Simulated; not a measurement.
# NiTe2: the cost of one run

Computed with an electronic-structure code (DFT PBE+D3(BJ), scalar-relativistic, plane waves, PAW, unless a step's input says otherwise).

The COD entry's cell or inner coordinates are ideal or old and differ from later refinements, so a difference from it is no clean test against experiment.

### Step 1. The system as given

Symmetry: P-3m1, No. 164, trigonal system. Conventional cell: a = 3.861 Å, b = 3.861 Å, c = 20.649 Å, α = 90.00°, β = 90.00°, γ = 120.00°. Te (site symmetry 3m) has 3 Ni at 2.59 Å as nearest neighbours. Around Ni (site symmetry -3m) lie 6 Te at 2.59 Å.

Coordinates:

```cif
data_structure
_symmetry_space_group_name_H-M 'P 1'
_symmetry_Int_Tables_number 1
_cell_length_a 3.8610
_cell_length_b 3.8610
_cell_length_c 20.6485
_cell_angle_alpha 90.000
_cell_angle_beta 90.000
_cell_angle_gamma 120.000
_cell_volume 266.57
loop_
_atom_site_label
_atom_site_type_symbol
_atom_site_fract_x
_atom_site_fract_y
_atom_site_fract_z
_atom_site_occupancy
Te1 Te 0.66667 0.33333 0.43587 1
Ni1 Ni 0.00000 0.00000 0.50000 1
Te2 Te 0.33333 0.66667 0.56413 1
```

Free-standing sheet.

### Step 2. Relaxing the sheet and its cell in the plane

Contents of input.yaml:

```yaml
crystal:
  lattice:
    - [3.86099823, 0.0, 0.0]
    - [-1.93049912, 3.34372255, 0.0]
    - [0.0, 0.0, 20.648500088]
  atoms:
    - { symbol: Te, position: [0.66666667, 0.33333333, 0.4358670103] }
    - { symbol: Ni, position: [0.0, 0.0, 0.5], spin: 2.0 }
    - { symbol: Te, position: [0.33333333, 0.66666667, 0.5641329897] }
basis:
  ecutwfc: 420.0
  fft_grid_basis: typed
kpoints:
  mp_grid: { grid: [12, 12, 1] }
hamiltonian:
  xc: pbe
  dispersion: d3bj
  pseudopotentials: { kind: paw }
scf:
  occupations: { method: gaussian, width: 0.05 }
output:
  forces: true
  eigenvalues: true
  populations: true
  stress: true
efield:
  axis: 3
  dipole_correction: true
  ramp_width: 0.04
magnetization:
  spin_polarized: true
relax:
  adjacent_minimum: "off"
  f_tol: 0.02
  max_steps: 60
  cell: { fix: [c, alpha, beta], stress_tol: 0.05 }
```

The run is started by

```sh
$ dft run input.yaml --threads 1 --pin off --max-ram 2211MiB --backend cpu --events-out ev --progress --plain --runs-dir out
```

What time and memory should one allow on 1 thread of Arm Neoverse N1, shared host?

About 7 min, with a peak of 0.62 GiB.
